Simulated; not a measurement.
Input of a run:

The input input.yaml:

```yaml
crystal:
  lattice:
    - [4.0365, 0.0, 0.0]
    - [-2.01825, 3.4957115424, 0.0]
    - [0.0, 0.0, 5.1262]
  atoms:
    - { symbol: Te, position: [0.6666666667, 0.3333333333, 0.75] }
    - { symbol: Te, position: [0.3333333333, 0.6666666667, 0.25] }
    - { symbol: Pd, position: [0.0, 0.0, 0.0] }
kpoints:
  mp_grid: { grid: [8, 8, 5] }
scf:
  occupations: { method: fermi_dirac, width: 0.05 }
hamiltonian:
  xc: pbe
  pseudopotentials: { kind: all_electron, datasets: crystal }
output:
  forces: true
  stress: true
  eigenvalues: true
  dos: { projected: false, de: 0.1, e_range: [-20, 8] }
  elf: true
  volumetric_format: npy
```

Potentials or basis: all-electron PAW datasets made for the crystal.

Run with:

```bash
$ dft run input.yaml --threads 2 --pin off --max-ram 6144MiB --backend cpu --events-out ev --progress --plain --runs-dir out
```

Question: Estimate the band gap on the k mesh.

Answer: None (metal or under the smearing width).

Question: Predict the pressure.

Answer: 6.9 GPa.

Question: Predict the largest force.

Answer: 0.942 eV/Å.

Stress tensor (GPa, compression positive):
```
7.36 0.00 0.00
0.00 7.36 0.00
0.00 0.00 5.92
```

Caveat: the program warned that the printed levels may be off, so bands, gaps and densities of states are rough; the cell's inner coordinates are idealised or old, which leaves forces on the atoms; the density of states is complete only up to the lowest level of the last band computed. Spin-orbit coupling is left out, which matters for the levels of Te.

Cost: the run behind this (3 atoms in its input) needed 8.1 s of wall time on 2 threads of Arm Neoverse V1, with a peak memory of 0.59 GiB. The host was shared, and the program was a development build.
